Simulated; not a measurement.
Crystal: ScSi.

```
Sc Si
1.0
     1.99696   -4.95349    0.00000
     1.99696    4.95349    0.00000
     0.00000    0.00000    3.66745
Sc Si
2 2
Direct
  0.86079 0.13921 0.25000
  0.13921 0.86079 0.75000
  0.58056 0.41944 0.25000
  0.41944 0.58056 0.75000
```

The cell is a database's computed one.

Base run:

| Quantity | Value |
| --- | --- |
| Program | unnamed code |
| Functional | PBEsol |
| Potentials or basis | all-electron LAPW, scalar-relativistic |
| Cutoff | 177 eV (chosen from the basis error) |
| Basis error allowed | 0.002 eV/atom |
| k mesh | 7 × 7 × 7 |
| Occupations | fermi-dirac, width 0.05 eV |
| Spin | no spin polarisation |

Its results: pressure -2.8 GPa; largest force 0.074 eV/Å.

Task: The run is repeated on the same cell with these changes: functional from PBEsol to LDA. What comes out?

Result: Pressure -5.6 GPa; largest force 0.084 eV/Å.

LDA binds more tightly than PBEsol, so the same cell stands under less pressure.

Wall times with 4 atoms in the input: PBEsol band structure, 30 s; LDA band structure, 31 s. They ran on 2 threads of Intel Xeon at 2.5 GHz (Skylake/Cascade Lake). Each time covers all that its run computed. The hosts were shared, so the times are rough. The program was a development build.
